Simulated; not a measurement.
## A sheet of ZrS3 under strain

A free-standing layer, 8 atoms in a cell of 3.610 × 5.101 Å at 90° (Pmmn), 5.90 Å between its outer nuclei. The program: PBE+D3(BJ), PAW, 420 eV, 8×6×1 mesh. It is strained by x per cent equally along both axes, atoms relaxed; y is the tensile stress along x per length. The small cell can't ripple, as a free sheet would under compression.

```tsv
x (%)	y (N/m)
-4.0	-6.69
-2.0	-3.11
0.0	0.00
2.0	2.72
4.0	5.11
7.0	?
```

Fit y = c1 x + c2 x² to the other rows, give the stiffness, and predict the missing row.

Least squares on the rows shown. y = 1.471 x − 0.04934 x². The stiffness C11 + C12 is 100 c1 = 147 N/m, and the parabola would peak at x = 15 %, far outside the rows, so that is no strength. At x = 7.0 the fit asked for gives 7.88 N/m. The run gave 8.16 N/m, so the fit is 0.28 N/m too low, 1.9 % of the span of the series, against an rms of 0.02 N/m on the fitted rows. The row lies outside the fitted range. With a term in x³ added, a fit to the same known rows predicts 8.24 N/m, so most of the miss is curvature that the known rows already hold.

Wall-clock times with 8 atoms in the input, where recorded: PBE+D3(BJ) relaxation (5 runs), 59 to 90 s each; PBE+D3(BJ) cell relaxation (2 runs), 87 s to 1.7 min each. They ran on 2 threads of Arm Neoverse V2 or Intel Xeon 6975P-C (Granite Rapids). This isn't a like-for-like benchmark. The hosts were shared with other jobs. The program was a development build.
